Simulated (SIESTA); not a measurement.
**GeI2 in SIESTA: the effect of functional**

Slab: GeI2, a slab with vacuum.

```
CELL_PARAMETERS angstrom
4.13000 0.00000 0.00000
-2.06500 3.57668 0.00000
0.00000 0.00000 25.18500
ATOMIC_POSITIONS crystal
I 0.66667 0.33333 0.29780
Ge 0.00000 0.00000 0.36520
I 0.33333 0.66667 0.43260
I 0.66667 0.33333 0.56740
Ge 0.00000 0.00000 0.63480
I 0.33333 0.66667 0.70220
```

Alike in all runs:

* Program: SIESTA 5.4.2
* Task: band structure
* Basis: DZP (energy shift 0.003 Ry; two zetas on semicore shells)
* Grid cutoff: 800 Ry
* Energy shift: 0.003 Ry
* k mesh: 8 × 8 × 1
* Occupations: fermi-dirac, width 0.05 eV
* Spin: no spin polarisation

| functional | potentials or basis | gap on the mesh (eV) | largest force (eV/Å) |
| --- | --- | --- | --- |
| LDA | PseudoDojo 0.4 standard (LDA files) | 2.00 | 0.48 |
| PBEsol | PseudoDojo 0.4 standard (PBEsol files) | 2.02 | 0.55 |
| AM05 | PseudoDojo 0.4 standard (PBEsol files) | 2.07 | 0.55 |
| WC | PseudoDojo 0.4 standard (PBEsol files) | 2.03 | 0.56 |
| PBE | PseudoDojo 0.4 standard (PBE files) | 2.09 | 0.83 |
| PW91 | PseudoDojo 0.4 standard (PBE files) | 2.08 | 0.83 |
| revPBE | PseudoDojo 0.4 standard (PBE files) | 2.13 | 0.95 |
| RPBE | PseudoDojo 0.4 standard (PBE files) | ? | ? |
| BLYP | PseudoDojo 0.4 standard (PBE files) | 2.16 | 1.20 |

Problem. What does the run with functional RPBE give?

Solution. gap on the mesh 2.14 eV; largest force 0.99 eV/Å.

Caveats: spin-orbit coupling is left out, which moves the levels of the heavy elements; the cell's inner coordinates are idealised or old, which leaves forces on the atoms; the basis of atomic orbitals isn't converged, which shifts pressures, moduli and gaps; the potentials were made for another functional, which shifts forces and pressure (some runs).

Cost: 9 timed runs behind this (inputs of 6 atoms) took 39 to 53 s of wall time each (median 47 s), on one thread of AMD EPYC 9R45 (Zen 5). Among them: LDA band structure, 39 s; WC band structure, 46 s; BLYP band structure, 46 s; revPBE band structure, 48 s; AM05 band structure, 48 s; RPBE band structure, 53 s. Launch command of the longest: `siesta GeI2.fdf > GeI2.out 2>&1`. The times give a sense of scale, and aren't a controlled comparison. The hosts were shared with other jobs.
